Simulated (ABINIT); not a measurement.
Crystal: ScGa3.

```
Ga Sc
1.0
     4.09500    0.00000    0.00000
     0.00000    4.09500    0.00000
     0.00000    0.00000    4.09500
Ga Sc
3 1
Direct
  0.50000 0.50000 0.00000
  0.50000 0.00000 0.50000
  0.00000 0.50000 0.50000
  0.00000 0.00000 0.00000
```

Program: ABINIT 10.8.3 (patched build). Alike in all runs: no spin polarisation; cell as given; cutoff (eV) 463; smearing fermi-dirac 0.05 eV.

**Question.** Order these runs on this cell by their pressure, lowest first.
A. level LDA; potentials or basis JTH PAW LDA v2.0; k mesh 6 × 6 × 6
B. level WC; potentials or basis JTH PAW PBE v2.0; k mesh 7 × 7 × 7
C. level SOGGA; potentials or basis JTH PAW PBE v2.0; k mesh 7 × 7 × 7
D. level HCTH407; potentials or basis JTH PAW PBE v2.0; k mesh 7 × 7 × 7
E. level RPBE; potentials or basis JTH PAW PBE v2.0; k mesh 7 × 7 × 7

**Answer.** A (-5.7 GPa), C (-3.9 GPa), B (-2.4 GPa), D (-0.1 GPa), E (3.6 GPa).

Caveats: the PAW data sets were made with another functional, which shifts forces and pressure a little (some runs).

Timing: 5 timed runs behind this (inputs of 4 atoms) took 31 s to 1.8 min of wall time each (median 1.7 min), on one thread of Arm Neoverse V2. Of these: LDA single point, 31 s; WC band structure, 1.8 min. This isn't a like-for-like benchmark. The hosts were shared with other jobs, which can slow a run.
